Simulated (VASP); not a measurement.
Here is a VASP 6.6.1 calculation.

Contents of INCAR:

```
SYSTEM = MgAl2C2
PREC     = Accurate       ! precision mode
ENCUT    = 600            ! plane-wave cutoff, eV
EDIFF    = 1E-7           ! SCF threshold, eV
ISMEAR   = -1             ! smearing method
SIGMA    = 0.05           ! smearing width, eV
LREAL    = .False.        ! projectors in reciprocal space
LASPH    = .True.         ! aspherical terms in the spheres
NELM     = 80             ! most SCF steps
ALGO     = Normal         ! electronic algorithm
ISIF     = 3              ! what is computed and relaxed
LWAVE    = .False.        ! write WAVECAR
LCHARG   = .False.        ! write CHGCAR
GGA      = PS             ! functional
IBRION   = 2              ! ionic algorithm
NSW      = 40             ! ionic steps
EDIFFG   = -0.005         ! ionic threshold
PSTRESS  = 300
```

KPOINTS

```
regular mesh
0
Gamma
  7 7 4
  0 0 0
```

The input POSCAR:

```
MgAl2C2
1.0
    3.3770000000      0.0000000000      0.0000000000
   -1.6885000000      2.9245677886      0.0000000000
    0.0000000000      0.0000000000      5.8170000000
Al Mg C
2 1 2
Direct
    0.6666666667      0.3333333333      0.6227000000
    0.3333333333      0.6666666667      0.3773000000
    0.0000000000      0.0000000000      0.0000000000
    0.6666666667      0.3333333333      0.2654000000
    0.3333333333      0.6666666667      0.7346000000
```

Potentials or basis: VASP PAW PBE potentials, release 64 (Al, Mg, C).

Run with:

```bash
$ cat potpaw_PBE.64/Al/POTCAR potpaw_PBE.64/Mg/POTCAR potpaw_PBE.64/C/POTCAR > POTCAR
$ mpirun -np 1 vasp_std > vasp.out
```

**Question.** Estimate the relaxed volume.

**Answer.** 9.69 Å³/atom.

**Question.** Predict the space group after relaxing (to 0.05 Å).

**Answer.** P-3m1 (No. 164).

Step by step:
| step | energy change (eV) | largest force (eV/Å) | pressure (GPa) | volume (Å³) |
| --- | --- | --- | --- | --- |
| 1 | 0.0000 | 3.0576 | 0.50 | 57.45 |
| 2 | 2.8440 | 2.7072 | 89.04 | 41.59 |
| 3 | 0.4570 | 2.2644 | 34.22 | 48.55 |
| 4 | 0.5184 | 2.2036 | 36.14 | 48.21 |
| 5 | 0.2185 | 0.6327 | 31.08 | 48.56 |
| 6 | 0.2216 | 0.5051 | 31.64 | 48.50 |
| 7 | 0.0847 | 0.0583 | 26.77 | 49.13 |
| 8 | 0.1067 | 0.1152 | 27.70 | 49.00 |
| 9 | 0.2289 | 0.1114 | 30.71 | 48.32 |
| 10 | 0.2014 | 0.0866 | 30.05 | 48.47 |
| 11 | 0.2039 | 0.0139 | 30.06 | 48.45 |
| 12 | 0.2046 | 0.0059 | 30.07 | 48.45 |
| 13 | 0.2046 | 0.0056 | 30.07 | 48.45 |
| 14 | 0.2003 | 0.0022 | 29.92 | 48.47 |
| 15 | 0.2023 | 0.0023 | 29.99 | 48.46 |

Caveat: the cell is relaxed towards a set pressure, so the enthalpy falls and the energy may rise; the volume moved by over 15 % at a fixed basis, so the end points are rough; the PAW data sets were made with another functional, which shifts forces and pressure a little.

The PBEsol cell relaxation behind this (5 atoms in its input) took 3.7 min (wall time) on one MPI rank of Intel Xeon Platinum 8375C (Ice Lake). The host was shared, so the time is rough.
